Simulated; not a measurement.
## How the vibrations of Au change with volume

The calculation used DFT PBE, scalar-relativistic, plane waves, PAW. Settings: 420 eV plane-wave cutoff, Γ-centred 20×20×20 mesh, Fermi-Dirac smearing of 0.15 eV. No spin polarisation. Phonons by linear response, acoustic sum rule imposed.

Equilibrium structure at this level:
```
CELL_PARAMETERS angstrom
0.00000 2.07915 2.07915
2.07915 0.00000 2.07915
2.07915 2.07915 0.00000
ATOMIC_POSITIONS crystal
Au 0.00000 0.00000 0.00000
```

In a metal, frequencies depend on the k mesh and the smearing, soft modes most. Spin–orbit coupling is left out, which can shift energies with elements as heavy as these.

Cells at 0.98 and 1.02 times the equilibrium volume were relaxed in shape and atoms as far as symmetry leaves them free; γ = −d ln ν / d ln V, modes matched by rank. Linear response on a 2×2×2 q mesh; q in fractions of the reciprocal vectors.

Question: Give the frequencies (cm⁻¹) at the three volumes and the mode Grüneisen parameters.

Answer:
```csv
q,0.98 V,V,1.02 V,γ,degeneracy
0.00 0.00 -0.50,56,53,50,2.86,2
0.00 0.00 -0.50,146,137,129,3.08,1
0.00 -0.50 -0.50,82,77,71,3.46,2
0.00 -0.50 -0.50,142,134,125,3.09,1
```

Question: What pressures hold the two strained cells, and what bulk modulus follows?

Answer: 3.00 GPa at 0.98 V and -2.61 GPa at 1.02 V, so B = −dP/d ln V ≈ 140 GPa.

Cost: 6 runs of about 6.7 core-minutes in all, on AMD EPYC 7R43 (Zen 3) (shared hosts).